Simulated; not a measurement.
## Al on a Si site in Si

All numbers below come from DFT PBE, scalar-relativistic, plane waves, PAW. Settings: 420 eV cutoff, 2×2×2 k-mesh, shifted by half a step, Gaussian smearing of 0.01 eV, collinear spin in charge 0 alone.

Host crystal, relaxed:

```xyz
2
Lattice="0.0000 2.7350 2.7350 2.7350 0.0000 2.7350 2.7350 2.7350 0.0000" Properties=species:S:1:pos:R:3 pbc="T T T"
Si    4.1026    4.1026    4.1026
Si    2.7350    2.7350    2.7350
```

Supercell of 32 atoms, rows in host cell vectors: 1 -3 1; -3 1 1; 1 1 -3. Atoms relax at the host's cell from a start displaced at random by 0.06 Å near the defect, so other minima may exist. The cell is small, so energies carry finite-size errors of tenths of an eV. The host's Kohn–Sham gap is 0.61 eV. Atoms are taken from and returned to the elements' standard states. Charged cells are corrected for image charges with the computed static dielectric tensor (mean 13.0) and aligned with the host's potential at far atoms (alignment terms reach 0.02 eV; the program doubts the alignment in some charges, where it is up to 0.02 eV). No band-filling term is added, and the Fermi level counts from the host's valence band top.

Defect: Al on a Si site at (0.750, 0.750, 0.750) of the host cell.

**Question.** What is the formation energy of the neutral defect?

**Answer.** 1.26 eV.

**Question.** Does the neutral defect carry a moment, and how do its surroundings relax?

**Answer.** It changes the cell's moment by 0.50 μB (a fraction, from partly filled bands). The nearest neighbours before are 4 Si at 2.37 Å; after relaxation the atoms near the site are 4 Si at 2.45 Å; the largest move is 0.09 Å.

**Question.** Charges 0, -1 were computed. Which is stable where in the gap?

**Answer.** Among the charges computed the stable one is -1 at the valence band top and stays so across the gap. In charge 0 the extra carrier would gain by moving to a band edge of the host, so it isn't bound in the gap. In charge 0 the cell has partly filled bands: a level of the defect may be part filled, the carrier may sit in the host's bands, or levels may cross between the k points, so transitions that involve it are doubtful. Levels between neighbouring charges: (0/-1) -0.25 eV.

Cost: 3 runs of about 13 core-minutes in all, on Arm Neoverse V2 (shared hosts).